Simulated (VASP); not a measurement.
# CaNi2 (Fd-3m) in VASP: further runs, part 2 of 2

VASP 6.6.1. Earlier steps stand in the parts before.

## 3. Relaxation of cell and atoms, BLYP, collinear spin, typed start

This run uses another cell than the first one, of 15.07 Å³/atom, 0.931 times its volume.

Input file INCAR:

```
PREC = Accurate ; ENCUT = 600
EDIFF = 1E-6 ; ISMEAR = -1
SIGMA = 0.05 ; LREAL = False
LASPH = True ; NELM = 150
ALGO = Fast ; ISIF = 3
LWAVE = False ; LCHARG = False
ISPIN = 2 ; MAGMOM = 1 1 1 1 0 0
LORBIT = 11 ; LMAXMIX = 4
GGA = B5 ; ALDAX = 1.0
AGGAX = 1.0 ; AGGAC = 1.0
ALDAC = 0.0 ; IBRION = 2
NSW = 60 ; EDIFFG = -0.01
```

Input file KPOINTS:

```
regular mesh
0
Gamma
  7 7 7
```

Input file POSCAR:

```
CaNi2
1.0
    0.0000000000      3.5626648874      3.5626648874
    3.5626648874      0.0000000000      3.5626648874
    3.5626648874      3.5626648874      0.0000000000
Ni Ca
4 2
Direct
    0.1250000000      0.1250000000      0.6250000000
    0.1250000000      0.6250000000      0.1250000000
    0.6250000000      0.1250000000      0.1250000000
    0.1250000000      0.1250000000      0.1250000000
    0.7500000000      0.7500000000      0.7500000000
    0.5000000000      0.5000000000      0.5000000000
```

Potentials or basis: VASP PAW PBE potentials, release 64 (Ni, Ca_sv).

Launch:

```sh
cat potpaw_PBE.64/Ni/POTCAR potpaw_PBE.64/Ca_sv/POTCAR > POTCAR
mpirun -np 1 vasp_std > vasp.out
```

OUTCAR:

```text
PREC = Accurate
   ENCUT = 600
   EDIFF = 1E-6
   ISMEAR = -1
   LREAL = False
   LASPH = True
   NELM = 150
   ISIF = 3
   ISPIN = 2
   LORBIT = 11
   GGA = B5
   IBRION = 2
   NSW = 60
   EDIFFG = -0.01

 ion  position               nearest neighbor table
   1  0.125  0.125  0.625-   4 2.52   2 2.52   3 2.52   4 2.52   2 2.52   3 2.52   5 2.95   5 2.95
                             6 2.95   6 2.95   5 2.95   6 2.95
   2  0.125  0.625  0.125-   4 2.52   1 2.52   1 2.52   3 2.52   4 2.52   3 2.52   6 2.95   5 2.95
                             5 2.95   6 2.95   5 2.95   6 2.95
   3  0.625  0.125  0.125-   4 2.52   1 2.52   2 2.52   1 2.52   2 2.52   4 2.52   6 2.95   5 2.95
                             6 2.95   5 2.95   6 2.95   5 2.95
   4  0.125  0.125  0.125-   1 2.52   2 2.52   3 2.52   1 2.52   2 2.52   3 2.52   5 2.95   6 2.95
                             5 2.95   6 2.95   5 2.95   6 2.95
   5  0.750  0.750  0.750-   1 2.95   2 2.95   3 2.95   2 2.95   3 2.95   4 2.95   1 2.95   3 2.95
                             4 2.95   1 2.95   2 2.95   4 2.95   6 3.09   6 3.09   6 3.09   6 3.09
   6  0.500  0.500  0.500-   1 2.95   2 2.95   4 2.95   1 2.95   3 2.95   4 2.95   2 2.95   3 2.95
                             4 2.95   1 2.95   2 2.95   3 2.95   5 3.09   5 3.09   5 3.09   5 3.09

  LATTYP: Found a face centered cubic cell.
 ALAT       =     7.1253297748

  Lattice vectors:

 A1 = (   0.0000000000,   3.5626648874,   3.5626648874)
 A2 = (   3.5626648874,   0.0000000000,   3.5626648874)
 A3 = (   3.5626648874,   3.5626648874,   0.0000000000)

Analysis of symmetry for initial positions (statically):
=====================================================================
 Subroutine PRICEL returns:
[... 285 lines left out ...]
  ---------------------------------------------------
  free energy    TOTEN  =       -22.91871572 eV

  energy without entropy =      -22.86898041  energy(sigma->0) =      -22.89384806

 E-fermi :   6.4140     XC(G=0): -10.5788

 val. band max:        6.3860580368   @ k =  -0.4286   0.2857   0.0000
 cond. band min:       6.4162345545   @ k =  -0.2857   0.4286   0.1429
 fundamental gap:      0.0301765177
 Fermi energy:         6.4140238251

 spin component 1

 k-point     1 :       0.0000    0.0000    0.0000
  band No.  band energies     occupation
      1     -34.2238      1.00000
      2     -34.0952      1.00000
      3     -15.4876      1.00000
      4     -15.4876      1.00000
      5     -15.4876      1.00000
      6     -15.2147      1.00000
[... 809 lines left out ...]
     37       9.9529      0.00000
     38      10.0025      0.00000
 Fermi energy:         6.4140238251

 spin component 2

 k-point     1 :       0.0000    0.0000    0.0000
  band No.  band energies     occupation
      1     -34.2238      1.00000
      2     -34.0952      1.00000
      3     -15.4876      1.00000
      4     -15.4876      1.00000
      5     -15.4876      1.00000
      6     -15.2147      1.00000
[... 842 lines left out ...]
  FREE ENERGIE OF THE ION-ELECTRON SYSTEM (eV)
  ---------------------------------------------------
  free  energy   TOTEN  =       -22.9187157157 eV

  energy  without entropy=      -22.8689804123  energy(sigma->0) =      -22.89384806

 reached required accuracy - stopping structural energy minimisation

 total charge

# of ion       s       p       d       tot
------------------------------------------
    1        0.509   0.319   8.391   9.219
    2        0.509   0.319   8.391   9.219
    3        0.509   0.319   8.391   9.219
    4        0.509   0.319   8.391   9.219
    5        2.070   5.851   0.326   8.248
    6        2.070   5.851   0.326   8.248
--------------------------------------------------
tot          6.176  12.980  34.216  53.372

 magnetization (x)

# of ion       s       p       d       tot
------------------------------------------
    1        0.000   0.000  -0.000  -0.000
    2        0.000   0.000  -0.000  -0.000
    3        0.000   0.000  -0.000  -0.000
    4        0.000   0.000  -0.000  -0.000
    5       -0.000  -0.000   0.000  -0.000
    6       -0.000  -0.000   0.000  -0.000
--------------------------------------------------
tot         -0.000   0.000  -0.000  -0.000
```

OSZICAR:

```text
N       E                     dE             d eps       ncg     rms          rms(c)
DAV:   1     0.595425875641E+03    0.59543E+03   -0.30284E+04  3040   0.218E+03
DAV:   2     0.246796338495E+02   -0.57075E+03   -0.55534E+03  3068   0.487E+02
DAV:   3    -0.228855104925E+02   -0.47565E+02   -0.44726E+02  3424   0.162E+02
[... 63 lines left out ...]
RMM:  12    -0.229187091126E+02   -0.90015E-05   -0.80396E-05  3600   0.288E-02    0.923E-03
RMM:  13    -0.229187119195E+02   -0.28069E-05   -0.32991E-05  3274   0.204E-02    0.341E-03
RMM:  14    -0.229187138123E+02   -0.18929E-05   -0.19489E-05  3138   0.163E-02    0.268E-03
RMM:  15    -0.229187150326E+02   -0.12203E-05   -0.11575E-05  2707   0.131E-02    0.158E-03
RMM:  16    -0.229187157157E+02   -0.68307E-06   -0.79796E-06  2632   0.117E-02
   3 F= -.22918716E+02 E0= -.22893848E+02  d E =-.149548E+00  mag=    -0.0000
```

CONTCAR:

```text
CaNi2
   1.00000000000000
    -0.0000000000000000    3.6521454971192528    3.6521454971192528
     3.6521454971192528   -0.0000000000000000    3.6521454971192528
     3.6521454971192528    3.6521454971192528   -0.0000000000000000
  Ni              Ca
     4     2
Direct
     0.1250000000000000    0.1250000000000000    0.6250000000000000
     0.1250000000000000    0.6250000000000000    0.1250000000000000
     0.6250000000000000    0.1250000000000000    0.1250000000000000
     0.1250000000000000    0.1250000000000000    0.1250000000000000
     0.7500000000000000    0.7500000000000000    0.7500000000000000
     0.5000000000000000    0.5000000000000000    0.5000000000000000

  0.00000000E+00  0.00000000E+00  0.00000000E+00
  0.00000000E+00  0.00000000E+00  0.00000000E+00
  0.00000000E+00  0.00000000E+00  0.00000000E+00
  0.00000000E+00  0.00000000E+00  0.00000000E+00
  0.00000000E+00  0.00000000E+00  0.00000000E+00
  0.00000000E+00  0.00000000E+00  0.00000000E+00
```

It took 12 min on 1 thread of Intel Xeon 6975P-C (Granite Rapids), shared host; peak memory 0.36 GiB.

Results:

* Free energy: -22.9187 eV
* Relaxed volume: 16.24 Å³/atom
* Relaxed cell: a = 5.165 Å, b = 5.165 Å, c = 5.165 Å, α = 60.00°, β = 60.00°, γ = 60.00°
* Space group after relaxing (to 0.05 Å): Fd-3m (No. 227)
* Energy gained by relaxing: 24.9 meV/atom
* Ionic steps: 3
* Pressure after relaxing: 0.1 GPa
* Band gap on the k mesh: none (metal or under the smearing width)
* Net moment: 0.00 μB per cell
* Valence electrons inside the program's atomic spheres: Ni 9.22; Ca 8.25

The path:
| step | energy change (eV) | largest force (eV/Å) | pressure (GPa) | volume (Å³) |
| --- | --- | --- | --- | --- |
| 1 | 0.0000 | 0.0000 | 7.26 | 90.44 |
| 2 | -0.1374 | 0.0000 | -1.90 | 99.68 |
| 3 | -0.1495 | 0.0000 | 0.06 | 97.43 |

Final structure:
```
Ni Ca
1.0
     0.00000    3.65215    3.65215
     3.65215    0.00000    3.65215
     3.65215    3.65215    0.00000
Ni Ca
4 2
Direct
  0.12500 0.12500 0.62500
  0.12500 0.62500 0.12500
  0.62500 0.12500 0.12500
  0.12500 0.12500 0.12500
  0.75000 0.75000 0.75000
  0.50000 0.50000 0.50000
```

Levels at points of the mesh, in eV from the Fermi level:
Spin up:
```
           k point  band 28  band 29  band 30  band 31  band 32  band 33
(0.00, 0.00, 0.00)     0.10     0.10     0.57     0.57     0.69     0.69
```
Spin down:
| k point | band 26 | band 27 | band 28 | band 29 | band 30 | band 31 | band 32 | band 33 | band 34 | band 35 |
| --- | --- | --- | --- | --- | --- | --- | --- | --- | --- | --- |
| (0.00, 0.00, 0.00) | -0.68 | 0.10 | 0.10 | 0.10 | 0.57 | 0.57 | 0.69 | 0.69 | 0.69 | 1.09 |

Caveat: the PAW data sets were made with another functional, which shifts forces and pressure a little.
